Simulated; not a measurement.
## PdRh: equation of state with LDA

PdRh:

```
CELL_PARAMETERS angstrom
1.37921 0.79629 4.49525
-1.37921 0.79629 4.49525
0.00000 -1.59258 4.49525
ATOMIC_POSITIONS crystal
Pd 0.00000 0.00000 0.00000
Rh 0.50000 0.50000 0.50000
```

The cell comes from a database or a generator and needn't be the stable form of this composition.

- Program: an electronic-structure code
- Task: equation of state
- Functional: LDA
- Potentials or basis: built-in PAW
- Cutoff: 420 eV
- Density cutoff: 1680 eV
- k mesh: 11 × 11 × 11
- Occupations: fermi-dirac, width 0.05 eV
- Spin: no spin polarisation

```yaml
Equilibrium_volume: "13.69 Å³/atom (rough: see the caveat)"
Bulk_modulus_at_fixed_shape_and_positions: 271 GPa (rough)
```

Energy against volume, from the lowest point:
```tsv
volume (Å³/atom)	energy (meV/atom)
13.922	0.00
14.218	12.74
14.515	33.95
14.811	62.55
15.107	97.57
15.403	138.16
15.699	183.57
```

All runs of the series together: 23 s on 2 threads of AMD EPYC 7R43 64-Core Processor (Zen 3), with other jobs on the host.

Caveat: the minimum lies near or beyond the end of the volumes run; the cell was scaled at fixed shape and fractional positions, which overstates the stiffness of a crystal with free parameters, most of all of layers and chains.
